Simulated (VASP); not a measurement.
A run of VASP 6.6.1:

File INCAR:

```
SYSTEM = InP
  ALGO = Fast
  EDIFF = 1E-6
  ENCUT = 520
  GGA = PE
  ISIF = 2
  ISMEAR = 0
  LASPH = .TRUE.
  LCHARG = .FALSE.
  LREAL = .FALSE.
  LWAVE = .FALSE.
  NBANDS = 16
  NELM = 100
  PREC = Accurate
  SIGMA = 0.05
```

KPOINTS

```
k-points
0
G
  8 8 8
  0 0 0
```

The input POSCAR:

```
InP
1.0
    0.0000000000      2.9305000000      2.9305000000
    2.9305000000      0.0000000000      2.9305000000
    2.9305000000      2.9305000000      0.0000000000
In P
1 1
Direct
    0.0000000000     -0.0341238696      0.0000000000
    0.7500000000      0.7500000000      0.7500000000
```

Potentials or basis: VASP PAW PBE potentials, release 64 (In_d, P).

The run is started by

```sh
$ cat potpaw_PBE.64/In_d/POTCAR potpaw_PBE.64/P/POTCAR > POTCAR
$ mpirun -np 1 vasp_std > vasp.out
```

Hardware: 1 thread of Intel(R) Xeon(R) 6975P-C (Granite Rapids) (shared host).

Question: How long does it take, and how much memory?

Answer: Run time: 47 s on 1 thread of Intel(R) Xeon(R) 6975P-C (Granite Rapids) (shared host), peak memory 0.26 GiB. Counts: scf iterations 14, k points 150.
